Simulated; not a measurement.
**KInTe₂: input, output and frames of a trajectory**

Level of theory: DFT PBEsol, scalar-relativistic, plane waves, PAW. Settings: plane waves to 420 eV, k-mesh 2×2×2 (shifted by 0.5, 0.5, 0.5 steps), Fermi–Dirac smearing 0.02 eV. The mesh is coarse. No spin polarisation.

16 atoms, starting at 1.00 times the perfect crystal's volume (space group I4/mcm, the cell as given, not relaxed at this level); Nosé–Hoover thermostat at 200 K, fixed cell; 19 steps of 1.5 fs. The run is short and not equilibrated.

The calculation finished and met its thresholds.

It took 57 s on 4 threads of Intel(R) Xeon(R) Platinum 8488C (Sapphire Rapids) (shared host), peak memory 1.7 GiB.

Command:
```bash
dft run input.yaml --threads 4 --pin off --max-ram 5120MiB --backend cpu --events-out ev --progress --plain --runs-dir out
```

Input:
```yaml
crystal:
  lattice:
    - [0.0, 0.0, 7.312]
    - [8.598, 0.0, 0.0]
    - [0.0, 8.598, 0.0]
  atoms:
    - { symbol: K, position: [0.25, 0.0, 0.0] }
    - { symbol: K, position: [0.75, 0.5, 0.5] }
    - { symbol: K, position: [0.75, 0.0, 0.0] }
    - { symbol: K, position: [0.25, 0.5, 0.5] }
    - { symbol: In, position: [0.25, 0.0, 0.5] }
    - { symbol: In, position: [0.75, 0.5, 0.0] }
    - { symbol: In, position: [0.25, 0.5, 0.0] }
    - { symbol: In, position: [0.75, 0.0, 0.5] }
    - { symbol: Te, position: [0.0, 0.32456, 0.17544] }
    - { symbol: Te, position: [0.5, 0.82456, 0.67544] }
    - { symbol: Te, position: [0.5, 0.32456, 0.82456] }
    - { symbol: Te, position: [0.0, 0.82456, 0.32456] }
    - { symbol: Te, position: [0.5, 0.17544, 0.32456] }
    - { symbol: Te, position: [0.0, 0.67544, 0.82456] }
    - { symbol: Te, position: [0.0, 0.17544, 0.67544] }
    - { symbol: Te, position: [0.5, 0.67544, 0.17544] }
basis:
  ecutwfc: 420
kpoints:
  mp_grid: { grid: [2, 2, 2], shift: [0.5, 0.5, 0.5] }
hamiltonian:
  xc: pbesol
scf:
  occupations: { method: fermi_dirac, width: 0.02 }
  lower_state_search: "off"
  convergence: { dr2_threshold: 1.0e-07 }
output:
  forces: true
  stress: true
md:
  timestep: 1.5
  n_steps: 19
  ensemble: nvt_nose_hoover
  temperature: 200.0
  initial_velocities: maxwell_boltzmann
  seed: 9266
```

Output (its end):
```
...
SCF converged after 5 iterations
Free energy (F): -83388.568262 eV
Harris-Foulkes:  -83388.568262 eV  (|F-HF|=2.88e-9)
Internal energy: -83388.568262 eV  (E = F + TS)
E sigma→0 (E₀):  -83388.568262 eV
Fermi energy:    7.061823 eV
--- Per-component energies (eV) ---
  E_band       = -2847.393322
  E_kinetic    = 3437.411641
  E_local      = -19066.026378  (includes V_loc(G=0)·N_el)
  E_nonlocal   = -931.375665
  E_hartree    = 9990.090540
  E_xc         = -2374.941922
  E_vxc        = -1888.075180  (∫ρ·V_xc dr)
  E_paw        = -56066.333306  (= ΣΔE_a)
  E_vpaw       = -4379.506133  (= ΣTr[D̂ρ^β])
  E_aug_tail   = -0.001322  (compensation charges beyond the density's cutoff)
  E_ewald      = -18381.765522
  E_core_change = 4.373672  (= ΣΔE_core)
  E_smearing   = -0.000000  (= −TS)
  E_closure    = -0.000000  (closes the sum)
  Σ components = -83388.568262   (vs F -83388.568262, Δ=0.00e0)
--- Forces (eV/Å), atoms counted from 1 ---
  atom   1  K     -0.02540402     0.04639355    -0.03352922
  atom   2  K      0.05903211     0.07841497     0.05107844
  atom   3  K      0.04196679     0.01779074     0.02621039
  atom   4  K      0.01475549    -0.04024681     0.00078722
  atom   5  In     0.10875302    -0.23244646     0.36599349
  atom   6  In    -0.02556624    -0.22434441     0.49758408
  atom   7  In     0.30333445     0.08463543    -0.73018223
  atom   8  In     0.04035426    -0.52941020     0.11486783
  atom   9  Te    -0.04341757    -0.15444366     0.06722300
  atom  10  Te    -0.25657976     0.28139853    -0.19410553
  atom  11  Te    -0.37083359    -0.30266161     0.29580277
  atom  12  Te    -0.00069854     0.08357901    -0.28047786
  atom  13  Te    -0.24640767     0.09696463    -0.09813559
  atom  14  Te    -0.20820691     0.20831157     0.11687917
  atom  15  Te     0.33600242     0.32342497     0.03763409
  atom  16  Te     0.27289370     0.26264496    -0.23763290
  max |Σ_I F_I| component: 2.21e-5 eV/Å
--- Stress (GPa, compression-positive) ---
        0.094365       0.420426       0.023836
        0.420426       0.045656      -0.138462
        0.023836      -0.138462      -0.029732
  P = ⅓ Tr σ = 0.0368 GPa (0.368 kbar)
--- MD trajectory: 19 steps, t = 0.0 → 28.5 fs ---
  final state: T = 143.8 K   F+E_penalty+E_count = -83388.56826168 eV   E_kin = 0.278867 eV
  conserved energy: peak-to-peak 5.915e-5 eV (3.697e-6 eV/atom) over 28.5 fs
```

Frames along the run (Å, eV/Å; dE is the potential energy from the first frame):

```xyz
16
Lattice="0.000 0.000 7.312 8.598 0.000 0.000 0.000 8.598 0.000" Properties=species:S:1:pos:R:3:forces:R:3 pbc="T T T" time_fs=0.00 dE_eV=0.0000 T_K=200
K     0.000    0.000    1.828    0.000    0.000    0.000
K     4.299    4.299    5.484    0.000    0.000    0.000
K     0.000    0.000    5.484    0.000    0.000    0.000
K     4.299    4.299    1.828    0.000    0.000    0.000
In    0.000    4.299    1.828    0.000    0.000    0.000
In    4.299    0.000    5.484    0.000    0.000    0.000
In    4.299    0.000    1.828    0.000    0.000    0.000
In    0.000    4.299    5.484    0.000    0.000    0.000
Te    2.791    1.508    0.000   -0.124    0.124    0.000
Te    7.090    5.807    3.656   -0.124    0.124    0.000
Te    2.791    7.090    3.656   -0.124   -0.124    0.000
Te    7.090    2.791    0.000   -0.124   -0.124    0.000
Te    1.508    2.791    3.656    0.124   -0.124    0.000
Te    5.807    7.090    0.000    0.124   -0.124    0.000
Te    1.508    5.807    0.000    0.124    0.124    0.000
Te    5.807    1.508    3.656    0.124    0.124    0.000
16
Lattice="0.000 0.000 7.312 8.598 0.000 0.000 0.000 8.598 0.000" Properties=species:S:1:pos:R:3:forces:R:3 pbc="T T T" time_fs=1.50 dE_eV=0.0000 T_K=200
K     0.002   -0.002    1.829   -0.001    0.003   -0.002
K     4.297    4.296    5.482    0.003    0.004    0.003
K    -0.001    0.000    5.484    0.002    0.001    0.002
K     4.299    4.302    1.826    0.001   -0.002    0.000
In   -0.001    4.299    1.826    0.008   -0.016    0.023
In    4.298    0.002    5.482    0.000   -0.013    0.032
In    4.298    0.002    1.832    0.019    0.001   -0.047
In   -0.002    4.300    5.483    0.000   -0.032    0.007
Te    2.792    1.512    0.000   -0.119    0.109    0.004
Te    7.090    5.805    3.657   -0.132    0.134   -0.010
Te    2.792    7.090    3.653   -0.140   -0.136    0.016
Te    7.089    2.787    0.003   -0.117   -0.112   -0.019
Te    1.512    2.791    3.657    0.103   -0.110   -0.006
Te    5.808    7.088   -0.002    0.102   -0.102    0.009
Te    1.506    5.806   -0.001    0.138    0.138    0.002
Te    5.808    1.509    3.659    0.134    0.134   -0.013
16
Lattice="0.000 0.000 7.312 8.598 0.000 0.000 0.000 8.598 0.000" Properties=species:S:1:pos:R:3:forces:R:3 pbc="T T T" time_fs=4.50 dE_eV=0.0025 T_K=199
K     0.005   -0.007    1.831   -0.004    0.008   -0.006
K     4.293    4.291    5.478    0.009    0.011    0.009
K    -0.003    0.000    5.484    0.007    0.004    0.005
K     4.299    4.308    1.823    0.003   -0.007    0.000
In   -0.003    4.299    1.821    0.024   -0.047    0.069
In    4.297    0.007    5.478    0.000   -0.038    0.096
In    4.297    0.005    1.839    0.056    0.005   -0.140
In   -0.005    4.302    5.482    0.000   -0.097    0.020
Te    2.794    1.519    0.000   -0.109    0.077    0.012
Te    7.090    5.801    3.658   -0.149    0.154   -0.030
Te    2.796    7.091    3.648   -0.172   -0.159    0.048
Te    7.087    2.779    0.009   -0.103   -0.089   -0.055
Te    1.518    2.791    3.659    0.060   -0.081   -0.019
Te    5.809    7.086   -0.005    0.058   -0.060    0.025
Te    1.500    5.804   -0.004    0.165    0.164    0.006
Te    5.809    1.509    3.664    0.155    0.154   -0.039
16
Lattice="0.000 0.000 7.312 8.598 0.000 0.000 0.000 8.598 0.000" Properties=species:S:1:pos:R:3:forces:R:3 pbc="T T T" time_fs=6.00 dE_eV=0.0050 T_K=197
K     0.007   -0.009    1.833   -0.005    0.011   -0.008
K     4.291    4.288    5.477    0.012    0.015    0.012
K    -0.005    0.000    5.484    0.010    0.005    0.006
K     4.300    4.311    1.821    0.004   -0.009    0.000
In   -0.004    4.299    1.818    0.031   -0.062    0.092
In    4.296    0.009    5.476    0.000   -0.051    0.127
In    4.296    0.007    1.843    0.074    0.008   -0.186
In   -0.007    4.304    5.481    0.001   -0.128    0.027
Te    2.795    1.522    0.000   -0.104    0.062    0.016
Te    7.090    5.799    3.659   -0.158    0.163   -0.041
Te    2.798    7.091    3.646   -0.187   -0.171    0.065
Te    7.087    2.776    0.012   -0.096   -0.078   -0.072
Te    1.522    2.791    3.659    0.039   -0.067   -0.025
Te    5.809    7.085   -0.006    0.037   -0.039    0.033
Te    1.498    5.803   -0.005    0.179    0.177    0.008
Te    5.810    1.509    3.667    0.165    0.164   -0.052
16
Lattice="0.000 0.000 7.312 8.598 0.000 0.000 0.000 8.598 0.000" Properties=species:S:1:pos:R:3:forces:R:3 pbc="T T T" time_fs=9.00 dE_eV=0.0124 T_K=194
K     0.010   -0.013    1.835   -0.008    0.016   -0.012
K     4.287    4.283    5.473    0.018    0.023    0.017
K    -0.007    0.000    5.484    0.014    0.007    0.010
K     4.300    4.316    1.818    0.005   -0.013    0.000
In   -0.006    4.299    1.814    0.045   -0.091    0.135
In    4.294    0.013    5.472   -0.002   -0.076    0.189
In    4.295    0.010    1.850    0.110    0.015   -0.276
In   -0.010    4.306    5.480    0.003   -0.191    0.040
Te    2.797    1.529    0.000   -0.094    0.031    0.023
Te    7.090    5.795    3.661   -0.174    0.182   -0.062
Te    2.801    7.092    3.641   -0.218   -0.194    0.098
Te    7.085    2.768    0.018   -0.082   -0.055   -0.106
Te    1.528    2.791    3.661   -0.002   -0.040   -0.036
Te    5.810    7.082   -0.010   -0.004    0.001    0.047
Te    1.493    5.800   -0.008    0.205    0.203    0.012
Te    5.811    1.510    3.673    0.185    0.183   -0.079
16
Lattice="0.000 0.000 7.312 8.598 0.000 0.000 0.000 8.598 0.000" Properties=species:S:1:pos:R:3:forces:R:3 pbc="T T T" time_fs=10.50 dE_eV=0.0171 T_K=191
K     0.012   -0.015    1.836   -0.010    0.018   -0.014
K     4.285    4.281    5.471    0.021    0.027    0.020
K    -0.008    0.000    5.483    0.016    0.008    0.011
K     4.300    4.319    1.816    0.006   -0.016    0.000
In   -0.007    4.299    1.811    0.051   -0.105    0.157
In    4.293    0.016    5.470   -0.003   -0.089    0.218
In    4.295    0.012    1.853    0.127    0.019   -0.319
In   -0.012    4.307    5.480    0.005   -0.222    0.046
Te    2.798    1.532    0.000   -0.089    0.015    0.027
Te    7.090    5.793    3.662   -0.182    0.192   -0.072
Te    2.803    7.093    3.638   -0.233   -0.205    0.114
Te    7.084    2.764    0.021   -0.075   -0.043   -0.122
Te    1.532    2.792    3.662   -0.023   -0.027   -0.042
Te    5.811    7.081   -0.011   -0.024    0.020    0.054
Te    1.490    5.799   -0.009    0.217    0.215    0.014
Te    5.812    1.510    3.675    0.194    0.192   -0.092
16
Lattice="0.000 0.000 7.312 8.598 0.000 0.000 0.000 8.598 0.000" Properties=species:S:1:pos:R:3:forces:R:3 pbc="T T T" time_fs=13.50 dE_eV=0.0287 T_K=185
K     0.015   -0.020    1.838   -0.012    0.024   -0.017
K     4.282    4.276    5.468    0.027    0.035    0.026
K    -0.010    0.000    5.483    0.021    0.011    0.014
K     4.300    4.325    1.813    0.008   -0.020   -0.001
In   -0.008    4.299    1.807    0.063   -0.132    0.198
In    4.292    0.020    5.467   -0.006   -0.113    0.276
In    4.293    0.015    1.860    0.161    0.029   -0.403
In   -0.016    4.309    5.478    0.009   -0.281    0.059
Te    2.800    1.539    0.000   -0.079   -0.016    0.034
Te    7.090    5.789    3.663   -0.197    0.210   -0.094
Te    2.806    7.093    3.633   -0.262   -0.227    0.147
Te    7.082    2.757    0.027   -0.062   -0.021   -0.153
Te    1.538    2.792    3.663   -0.064   -0.002   -0.053
Te    5.812    7.079   -0.014   -0.062    0.057    0.067
Te    1.485    5.797   -0.012    0.242    0.238    0.018
Te    5.814    1.511    3.681    0.213    0.209   -0.118
16
Lattice="0.000 0.000 7.312 8.598 0.000 0.000 0.000 8.598 0.000" Properties=species:S:1:pos:R:3:forces:R:3 pbc="T T T" time_fs=15.00 dE_eV=0.0353 T_K=182
K     0.017   -0.022    1.839   -0.014    0.026   -0.019
K     4.280    4.273    5.466    0.030    0.039    0.029
K    -0.011    0.000    5.483    0.023    0.012    0.016
K     4.301    4.328    1.811    0.009   -0.022   -0.001
In   -0.009    4.299    1.805    0.069   -0.144    0.218
In    4.291    0.022    5.465   -0.008   -0.125    0.303
In    4.293    0.017    1.864    0.178    0.034   -0.443
In   -0.017    4.310    5.478    0.011   -0.310    0.065
Te    2.801    1.543    0.000   -0.075   -0.031    0.038
Te    7.090    5.787    3.664   -0.204    0.218   -0.105
Te    2.808    7.093    3.631   -0.276   -0.237    0.163
Te    7.082    2.753    0.030   -0.055   -0.010   -0.168
Te    1.542    2.792    3.664   -0.083    0.010   -0.058
Te    5.812    7.077   -0.016   -0.079    0.075    0.073
Te    1.483    5.796   -0.013    0.254    0.249    0.020
Te    5.815    1.511    3.683    0.221    0.217   -0.131
16
Lattice="0.000 0.000 7.312 8.598 0.000 0.000 0.000 8.598 0.000" Properties=species:S:1:pos:R:3:forces:R:3 pbc="T T T" time_fs=18.00 dE_eV=0.0500 T_K=174
K     0.020   -0.026    1.841   -0.016    0.031   -0.023
K     4.276    4.268    5.462    0.036    0.047    0.034
K    -0.013    0.000    5.483    0.028    0.013    0.018
K     4.301    4.333    1.808    0.010   -0.026   -0.001
In   -0.011    4.299    1.800    0.079   -0.168    0.255
In    4.289    0.026    5.462   -0.011   -0.149    0.355
In    4.292    0.020    1.870    0.209    0.046   -0.519
In   -0.021    4.311    5.477    0.017   -0.365    0.077
Te    2.803    1.550    0.001   -0.066   -0.060    0.045
Te    7.090    5.783    3.665   -0.218    0.235   -0.126
Te    2.811    7.094    3.626   -0.302   -0.257    0.195
Te    7.080    2.745    0.036   -0.043    0.012   -0.197
Te    1.548    2.792    3.666   -0.122    0.033   -0.068
Te    5.813    7.075   -0.019   -0.113    0.109    0.085
Te    1.478    5.795   -0.016    0.276    0.270    0.024
Te    5.817    1.512    3.689    0.237    0.231   -0.156
16
Lattice="0.000 0.000 7.312 8.598 0.000 0.000 0.000 8.598 0.000" Properties=species:S:1:pos:R:3:forces:R:3 pbc="T T T" time_fs=19.50 dE_eV=0.0580 T_K=170
K     0.022   -0.028    1.842   -0.018    0.033   -0.024
K     4.274    4.265    5.460    0.040    0.052    0.037
K    -0.014    0.000    5.483    0.030    0.014    0.020
K     4.301    4.336    1.806    0.011   -0.028    0.000
In   -0.012    4.299    1.798    0.084   -0.179    0.273
In    4.288    0.028    5.460   -0.013   -0.161    0.380
In    4.292    0.022    1.873    0.225    0.051   -0.554
In   -0.022    4.312    5.476    0.020   -0.392    0.083
Te    2.804    1.553    0.001   -0.062   -0.075    0.049
Te    7.089    5.781    3.666   -0.225    0.243   -0.136
Te    2.812    7.094    3.623   -0.314   -0.265    0.211
Te    7.079    2.742    0.039   -0.036    0.022   -0.210
Te    1.552    2.792    3.667   -0.141    0.043   -0.073
Te    5.814    7.074   -0.021   -0.129    0.125    0.090
Te    1.476    5.794   -0.017    0.286    0.279    0.025
Te    5.818    1.512    3.691    0.244    0.238   -0.169
16
Lattice="0.000 0.000 7.312 8.598 0.000 0.000 0.000 8.598 0.000" Properties=species:S:1:pos:R:3:forces:R:3 pbc="T T T" time_fs=22.50 dE_eV=0.0749 T_K=162
K     0.025   -0.032    1.844   -0.020    0.038   -0.028
K     4.271    4.261    5.457    0.046    0.061    0.042
K    -0.016    0.000    5.483    0.034    0.016    0.022
K     4.302    4.342    1.802    0.012   -0.033    0.000
In   -0.014    4.299    1.794    0.093   -0.199    0.307
In    4.287    0.032    5.457   -0.017   -0.183    0.425
In    4.291    0.026    1.879    0.253    0.063   -0.620
In   -0.026    4.313    5.475    0.026   -0.442    0.094
Te    2.806    1.560    0.001   -0.055   -0.103    0.055
Te    7.089    5.778    3.667   -0.237    0.257   -0.157
Te    2.815    7.094    3.619   -0.336   -0.281    0.241
Te    7.077    2.734    0.044   -0.024    0.043   -0.236
Te    1.558    2.793    3.668   -0.178    0.063   -0.082
Te    5.815    7.072   -0.024   -0.158    0.155    0.100
Te    1.471    5.792   -0.020    0.305    0.296    0.030
Te    5.820    1.514    3.696    0.256    0.248   -0.193
16
Lattice="0.000 0.000 7.312 8.598 0.000 0.000 0.000 8.598 0.000" Properties=species:S:1:pos:R:3:forces:R:3 pbc="T T T" time_fs=24.00 dE_eV=0.0836 T_K=157
K     0.027   -0.035    1.845   -0.022    0.040   -0.029
K     4.269    4.258    5.455    0.049    0.065    0.044
K    -0.017    0.000    5.483    0.036    0.016    0.023
K     4.302    4.344    1.801    0.013   -0.035    0.000
In   -0.014    4.298    1.792    0.097   -0.209    0.323
In    4.286    0.034    5.456   -0.020   -0.194    0.445
In    4.291    0.027    1.882    0.267    0.069   -0.651
In   -0.028    4.313    5.475    0.030   -0.465    0.099
Te    2.807    1.563    0.001   -0.052   -0.116    0.058
Te    7.089    5.776    3.668   -0.242    0.264   -0.166
Te    2.816    7.094    3.617   -0.346   -0.288    0.256
Te    7.076    2.730    0.047   -0.018    0.053   -0.248
Te    1.561    2.793    3.669   -0.196    0.072   -0.086
Te    5.815    7.071   -0.025   -0.172    0.169    0.104
Te    1.469    5.792   -0.021    0.314    0.304    0.032
Te    5.821    1.514    3.699    0.261    0.253   -0.205
16
Lattice="0.000 0.000 7.312 8.598 0.000 0.000 0.000 8.598 0.000" Properties=species:S:1:pos:R:3:forces:R:3 pbc="T T T" time_fs=27.00 dE_eV=0.1014 T_K=148
K     0.030   -0.039    1.847   -0.024    0.044   -0.032
K     4.266    4.254    5.452    0.056    0.074    0.049
K    -0.019    0.000    5.483    0.040    0.017    0.025
K     4.302    4.350    1.797    0.014   -0.038    0.000
In   -0.016    4.298    1.789    0.105   -0.225    0.352
In    4.284    0.038    5.453   -0.024   -0.215    0.482
In    4.290    0.031    1.887    0.292    0.080   -0.706
In   -0.031    4.314    5.474    0.037   -0.509    0.110
Te    2.809    1.570    0.001   -0.046   -0.142    0.064
Te    7.088    5.773    3.669   -0.252    0.276   -0.185
Te    2.818    7.094    3.612   -0.364   -0.299    0.283
Te    7.075    2.723    0.052   -0.006    0.074   -0.270
Te    1.568    2.793    3.670   -0.230    0.089   -0.094
Te    5.816    7.068   -0.028   -0.197    0.196    0.113
Te    1.465    5.791   -0.024    0.329    0.318    0.036
Te    5.823    1.516    3.704    0.270    0.260   -0.227
16
Lattice="0.000 0.000 7.312 8.598 0.000 0.000 0.000 8.598 0.000" Properties=species:S:1:pos:R:3:forces:R:3 pbc="T T T" time_fs=28.50 dE_eV=0.1103 T_K=144
K     0.032   -0.041    1.848   -0.025    0.046   -0.034
K     4.264    4.251    5.451    0.059    0.078    0.051
K    -0.020    0.001    5.483    0.042    0.018    0.026
K     4.302    4.353    1.796    0.015   -0.040    0.001
In   -0.017    4.297    1.787    0.109   -0.232    0.366
In    4.283    0.040    5.452   -0.026   -0.224    0.498
In    4.290    0.033    1.889    0.303    0.085   -0.730
In   -0.033    4.314    5.473    0.040   -0.529    0.115
Te    2.810    1.574    0.001   -0.043   -0.154    0.067
Te    7.087    5.772    3.669   -0.257    0.281   -0.194
Te    2.819    7.094    3.610   -0.371   -0.303    0.296
Te    7.074    2.719    0.055   -0.001    0.084   -0.280
Te    1.571    2.793    3.671   -0.246    0.097   -0.098
Te    5.816    7.067   -0.029   -0.208    0.208    0.117
Te    1.463    5.790   -0.025    0.336    0.323    0.038
Te    5.825    1.516    3.706    0.273    0.263   -0.238
```